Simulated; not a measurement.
## ScF₃: what symmetry allows forces and stress to be

```
Sc F
1.0
     2.91204    1.68127    2.47435
    -2.91204    1.68127    2.47435
     0.00000   -3.36254    2.47435
Sc F
1 3
Direct
  0.02096 0.02096 0.02096
  0.50345 0.25695 0.71864
  0.71864 0.50345 0.25695
  0.25695 0.71864 0.50345
```

Computed with DFT PBE, scalar-relativistic, plane waves, PAW.

Settings: cutoff 420 eV, Γ-centred mesh 9×9×9 on the computed 4-atom cell, Gaussian smearing of 0.02 eV; no spin polarisation.

This distorted cell has space group R3, with 3 operations.

Task: Without a calculation: in which directions can each atom feel a force?

Result: A force must be left unchanged by every operation that keeps its atom in place, so it lies in the space that those operations leave fixed. Atoms that the group maps onto each other feel forces of one size.
```json
{"atom": "Sc1", "site symmetry": "3.", "operations at the site": "3", "equivalent to atom": "1", "allowed force (Cartesian)": "along (0.00, 0.00, 1.00)"}
{"atom": "F2", "site symmetry": "1", "operations at the site": "1", "equivalent to atom": "2", "allowed force (Cartesian)": "any direction"}
{"atom": "F3", "site symmetry": "1", "operations at the site": "1", "equivalent to atom": "2", "allowed force (Cartesian)": "any direction"}
{"atom": "F4", "site symmetry": "1", "operations at the site": "1", "equivalent to atom": "2", "allowed force (Cartesian)": "any direction"}
```

That leaves 4 independent force components of 12, tied by 1 condition that the forces sum to zero, so 3 remain. A relaxation in this cell that keeps the symmetry moves the atoms in these directions alone.

Task: And the stress tensor?

Result: It must be invariant under the point group, which leaves 2 independent components: yz, xz, xy vanish; xx = yy.

Task: Do the computed values obey this?

Result: Yes. Forces (eV/Å):
```
Sc1  0.000  0.000  0.114
F2   1.435 -3.223 -0.038
F3   2.074  2.854 -0.038
F4  -3.508  0.369 -0.038
```

Stress (GPa, compression positive, xx yy zz yz xz xy): -22.96 -22.96 -8.89 0.00 0.00 0.00. The program imposes the same operations on density, forces and stress, so this confirms the analysis and is no independent test of the calculation.

Cost: the PBE single point behind this (4 atoms in its input) took 29 s on one thread (processor not recorded). Launch command: `dft run input.yaml --threads 1 --pin off --max-ram 1331MiB --backend cpu --events-out ev --progress --plain --runs-dir out`. The program was a development build.
